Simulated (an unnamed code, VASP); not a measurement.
**Two plane-wave programs on PtS2**

```
Pt S
1.0
     3.54320    0.00000    0.00000
    -1.77160    3.06850    0.00000
     0.00000    0.00000    5.03880
Pt S
1 2
Direct
  0.00000 0.00000 0.00000
  0.66667 0.33333 0.77300
  0.33333 0.66667 0.22700
```

Alike in both runs: task relaxation of cell and atoms; functional PBE; k mesh 9 × 9 × 5; occupations fermi-dirac, width 0.05 eV; no spin polarisation.

|  | VASP | unnamed code |
| --- | --- | --- |
| version | VASP 6.6.1 | unnamed code |
| potentials or method | VASP PAW PBE potentials, release 64 (Pt, S_h) | unnamed-code PAW |
| plane-wave cutoff (eV) | 980 | 420 |
| valence electrons in the cell | 22 | 30 |

The unnamed code gave:

| Property | Result |
| --- | --- |
| gap on the k mesh at the Fermi level, each at its own relaxed structure (eV) | 1.57 |
| relaxed volume (Å³/atom) | 23.99 |
| relaxed cell length with the largest relative difference (Å) | 6.496 |
| energy change over the relaxation (meV/atom) | -67 |

Q: Which values does VASP return?

A: gap on the k mesh at the Fermi level, each at its own relaxed structure (eV): 1.54; relaxed volume (Å³/atom): 23.55; relaxed cell length with the largest relative difference (Å): 6.382; energy change over the relaxation (meV/atom): -65.

The two sets of potentials don't hold the same shells in valence.

Caveats: the volume moved by over 15 %; spin-orbit coupling is left out, which moves the levels of the heavy elements; this functional lacks dispersion, which binds the layers, so the pressure and a relaxed spacing across them are unreliable, and here the layers came unbound; an odd mesh through Γ misses points on the zone boundary, where band edges often lie (VASP); the volume moved by +29 % from the deposited cell, more than functionals usually miss (VASP); odd divisions of the mesh miss points on the zone boundary, where band edges often lie, so the gap on the mesh can be too wide (unnamed code); the plane-wave basis is chosen anew once the cell has moved, so the energies of steps on either side of that aren't comparable (unnamed code). PBE usually gives volumes a little too large and moduli too small.

Run times:

|  | VASP | unnamed code |
| --- | --- | --- |
| wall time | not given | 37 s |
| run on | 1 core | 2 threads |
| processor | AMD EPYC 9R45 (Zen 5) | Arm Neoverse V1 |
| launch command | `mpirun -np 1 vasp_std > vasp.out` | `dft run input.yaml --threads 2 --pin off --max-ram 5632MiB --backend cpu --events-out ev --progress --plain --runs-dir out` |

Each run was timed once on a shared host, so it is rough. The unnamed code's time covers its whole relaxation, of 18 steps. The unnamed code was a development build. These times show the scale of the cost.
